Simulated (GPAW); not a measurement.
Runs of GPAW 26.7.0 on Cl. The structure is orthorhombic, space group Cmce (No. 64). Conventional cell: a = 6.290 Å, b = 4.500 Å, c = 8.210 Å, α = 90.00°, β = 90.00°, γ = 90.00°. Cl (site symmetry m) is surrounded by 1 Cl at 2.02 Å. 

| task | level | potentials or basis | cell | k mesh | cutoff (eV) | smearing | optimizer | fmax | max steps | convergence | response ecut | gap on the mesh (eV) | pressure (GPa) | relaxed volume (Å³/atom) | largest force (eV/Å) |
| --- | --- | --- | --- | --- | --- | --- | --- | --- | --- | --- | --- | --- | --- | --- | --- |
| relaxation of cell and atoms | PBEsol+D4 | PAW data sets generated in the run's folder for this functional, pw | relaxed | 5 × 5 × 3 | 600 | fermi-dirac 0.05 eV | BFGS | 0.02 eV/Å | 60 | density=1e-05 forces=0.0001 | - | 2.01 | 0.0 | 24.16 | - |
| relaxation of cell and atoms | PBEsol+D3 | PAW data sets generated in the run's folder for this functional, pw | relaxed | 5 × 5 × 3 | 600 | fermi-dirac 0.05 eV | BFGS | 0.02 eV/Å | 60 | density=1e-05 forces=0.0001 | - | 2.00 | 0.0 | 23.60 | - |
| dielectric tensor | LDA | the program's PAW data sets (release 1.2.1) made for this functional, pw | Cmce, 28.47 Å³/atom | 6 × 6 × 3 | 400 | fermi-dirac 0.001 eV | - | - | - | - | 80 eV | 2.40 | - | - | - |
| relaxation of cell and atoms | PBEsol | PAW data sets generated in the run's folder for this functional, pw | relaxed | 5 × 5 × 3 | 600 | fermi-dirac 0.05 eV | BFGS | 0.02 eV/Å | 60 | density=1e-05 forces=0.0001 | - | 1.99 | 0.0 | 26.20 | - |
| dielectric tensor | LDA | the program's PAW data sets (release 1.2.1) made for this functional, pw | Cmce, 27.89 Å³/atom | 6 × 6 × 3 | 400 | fermi-dirac 0.001 eV | - | - | - | - | 80 eV | 2.48 | - | - | - |
| dielectric tensor | LDA | the program's PAW data sets (release 1.2.1) made for this functional, pw | Cmce, 30.79 Å³/atom | 6 × 6 × 3 | 400 | fermi-dirac 0.001 eV | - | - | - | - | 80 eV | 2.13 | - | - | - |
| dielectric tensor | LDA | the program's PAW data sets (release 1.2.1) made for this functional, pw | Cmce, 29.05 Å³/atom | 6 × 6 × 3 | 400 | fermi-dirac 0.001 eV | - | - | - | - | 80 eV | 2.33 | - | - | - |
| dielectric tensor | LDA | the program's PAW data sets (release 1.2.1) made for this functional, pw | Cmce, 27.31 Å³/atom | 6 × 6 × 3 | 400 | fermi-dirac 0.001 eV | - | - | - | - | 80 eV | (a) | - | - | - |
| relaxation of cell and atoms | PBEsol+D3(BJ) | PAW data sets generated in the run's folder for this functional, pw | relaxed | 5 × 5 × 3 | 600 | fermi-dirac 0.05 eV | BFGS | 0.02 eV/Å | 60 | density=1e-05 forces=0.0001 | - | 2.01 | 0.0 | 23.63 | 0.02 |
| dielectric tensor | LDA | the program's PAW data sets (release 1.2.1) made for this functional, pw | Cmce, 29.63 Å³/atom | 6 × 6 × 3 | 400 | fermi-dirac 0.001 eV | - | - | - | - | 80 eV | 2.26 | - | - | - |
| dielectric tensor | LDA | the program's PAW data sets (release 1.2.1) made for this functional, pw | Cmce, 30.21 Å³/atom | 6 × 6 × 3 | 400 | fermi-dirac 0.001 eV | - | - | - | - | 80 eV | (b) | - | - | - |
| relaxation of cell and atoms | PBEsol+D3(BJ)+ATM | PAW data sets generated in the run's folder for this functional, pw | relaxed | 5 × 5 × 3 | 600 | fermi-dirac 0.05 eV | BFGS | 0.02 eV/Å | 60 | density=1e-05 forces=0.0001 | - | 1.95 | 0.0 | 23.72 | 0.01 |

Alike in all rows: no spin polarisation.

**Question.** Estimate the missing entries.

**Answer.** (a) 2.56; (b) 2.19.

Caveats: an odd mesh through Γ misses points on the zone boundary, where band edges often lie; the long-wavelength limit can be off by a per cent or two (some runs); the real-space grid changes only in steps as the cell moves (some runs); the volume moved by over 15 % at a fixed basis, so the end points are rough (some runs).

Timing: 12 timed runs behind this (inputs of 4 atoms) needed 2.7 to 9.2 min of wall time each (median 4.3 min), on one thread of AMD EPYC 7R43 (Zen 3) or Intel Xeon 6975P-C (Granite Rapids). For example: PBEsol+D4 cell relaxation, 7.3 min; PBEsol cell relaxation, 7.5 min; PBEsol+D3(BJ) cell relaxation, 8.2 min; PBEsol+D3 cell relaxation, 9.2 min. This isn't a like-for-like benchmark. The hosts were shared, so the times are rough.
